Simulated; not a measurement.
Runs of the program on TePd. The structure is hexagonal, space group P6_3/mmc (No. 194). Conventional cell: a = 4.152 Å, b = 4.152 Å, c = 5.672 Å, α = 90.00°, β = 90.00°, γ = 120.00°. Te (site symmetry -6m2) has 6 Pd at 2.79 Å as nearest neighbours. Pd (site symmetry -3m) is surrounded by 6 Te at 2.79 Å and 2 Pd at 2.84 Å.

| task | level | cell | k mesh | cutoff (eV) | screening (1/Å) | share of exact exchange | mesh quality | gap on the mesh (eV) | V0 of scaled cells (Å³/atom) | B0 (GPa) |
| --- | --- | --- | --- | --- | --- | --- | --- | --- | --- | --- |
| single point | HSE06 form with a typed share of exact exchange | as given | 4 × 4 × 3 | 420 | 0.2 | 0.25 | coarse | none | - | - |
| single point | HSE06 form with a typed share of exact exchange | as given | 4 × 4 × 3 | 420 | 0.15 | 0.25 | coarse | none | - | - |
| equation of state | r2SCAN | as given | 7 × 7 × 5 | 500 | - | - | not flagged | - | 21.75 | 105 |
| relaxation of cell and atoms | PBEsol+D4 | relaxed | 7 × 7 × 5 | 420 | - | - | not flagged | none | - | - |
| equation of state | PBEsol | as given | 7 × 7 × 5 | 420 | - | - | not flagged | - | 21.04 | (a) |

Alike in all rows: potentials or basis built-in PAW; no spin polarisation; smearing fermi-dirac 0.05 eV.

Question: Estimate the missing entries.

Answer: (a) 116.

Caveats: some runs use coarse meshes; the PAW data sets come from PBE, with cores solved anew for the run's functional, which leaves a small shift of forces and pressure; the cell was scaled at fixed shape and fractional positions, which overstates the stiffness of a crystal with free parameters, most of all of layers and chains (some runs); the plane-wave basis is chosen anew once the cell has moved, so the energies of steps on either side of that aren't comparable (some runs); pairwise dispersion overbinds metals, which lowers pressure and volume (some runs).

A k mesh can miss the band edges, and the runs leave out spin-orbit coupling on Pd, Te.

A gap of «none» marks a metal or a gap under the smearing width.

Not every run made on this cell is shown here.

Timing: 5 timed runs behind this (inputs of 4 atoms) took 6.5 to 45 s of wall time each (median 44 s), on 1 to 2 threads of various Arm Neoverse and Intel Xeon processors. Of these: PBEsol+D4 cell relaxation, 6.5 s on 2 threads; PBEsol equation of state, 20 s on one thread; r2SCAN equation of state, 45 s on 2 threads. Launch command of the longest: `dft run input.yaml --threads 2 --pin off --max-ram 5632MiB --backend cpu --events-out ev --progress --plain --runs-dir out`. This isn't a like-for-like benchmark. The hosts were shared, so the times are rough. The program was a development build.
